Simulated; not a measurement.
Runs of the program on LaNiC2. It takes space group Amm2 (No. 38, orthorhombic). Conventional cell: a = 3.997 Å, b = 4.539 Å, c = 6.119 Å, α = 90.00°, β = 90.00°, γ = 90.00°. Around La (site symmetry mm2) lie 8 C at 2.80 to 2.83 Å and 6 Ni at 3.10 to 3.11 Å. Ni (site symmetry mm2) has 4 C at 1.97 to 2.02 Å as nearest neighbours. Around C (site symmetry m) lie 1 C at 1.36 Å. The cell is a database's computed one.

| task | level | spin | cell | k mesh | cutoff (eV) | smearing | points for each segment of the path | gap on the mesh (eV) | pressure (GPa) | moment (μB) | largest force (eV/Å) |
| --- | --- | --- | --- | --- | --- | --- | --- | --- | --- | --- | --- |
| single point | PBE | collinear, ferromagnetic start | as given | 7 × 7 × 7 | 420 | gaussian 0.012 eV | - | none | 1.5 | 0.07 | 0.11 |
| band structure | r2SCAN | non-collinear, ferromagnetic start, SOC | as given | 5 × 5 × 5 | 500 | fermi-dirac 0.05 eV | 14 | none | (a) | 0.00 | 0.14 |
| band structure | BLYP | collinear, ferromagnetic start | as given | 7 × 7 × 7 | 420 | fermi-dirac 0.05 eV | 14 | none | (b) | 0.00 | 0.26 |
| band structure | revPBE | collinear, ferromagnetic start | as given | 7 × 7 × 7 | 420 | fermi-dirac 0.05 eV | 14 | none | 4.0 | 0.00 | (c) |
| relaxation of cell and atoms | BLYP | collinear, ferromagnetic start | relaxed | 7 × 7 × 7 | 420 | fermi-dirac 0.05 eV | - | none | 0.0 | 0.00 | - |

Alike in all rows: potentials or basis built-in PAW.

Fill in the values left out.

(a) 0.3; (b) 7.8; (c) 0.22.

Caveats: the starting moments weren't kept; the PAW data sets come from PBE, with cores solved anew for the run's functional, which leaves a small shift of forces and pressure (some runs); spin-orbit coupling is left out, which moves the levels of the heavy elements (some runs); the magnetic or orbital state may not be the lowest (some runs); the plane-wave basis is chosen anew once the cell has moved, so the energies of steps on either side of that aren't comparable (some runs).

A k mesh can miss the band edges, and rows without SOC leave out spin-orbit coupling on La.

A gap of «none» marks a metal or a gap under the smearing width.

Wall times with 4 atoms in the input: PBE single point, 7.6 s; revPBE band structure, 29 s; BLYP band structure, 30 s; BLYP cell relaxation, 68 s; r2SCAN band structure with spin-orbit coupling, 88 s. They ran on 2 threads of Intel Xeon 6975P-C (Granite Rapids) or Intel Xeon Platinum 8175M (Skylake/Cascade Lake). Launch command: `dft run input.yaml --threads 2 --pin off --max-ram 5632MiB --backend cpu --events-out ev --progress --plain --runs-dir out`. This isn't a like-for-like benchmark. The hosts were shared, so the times are rough. The program was a development build.
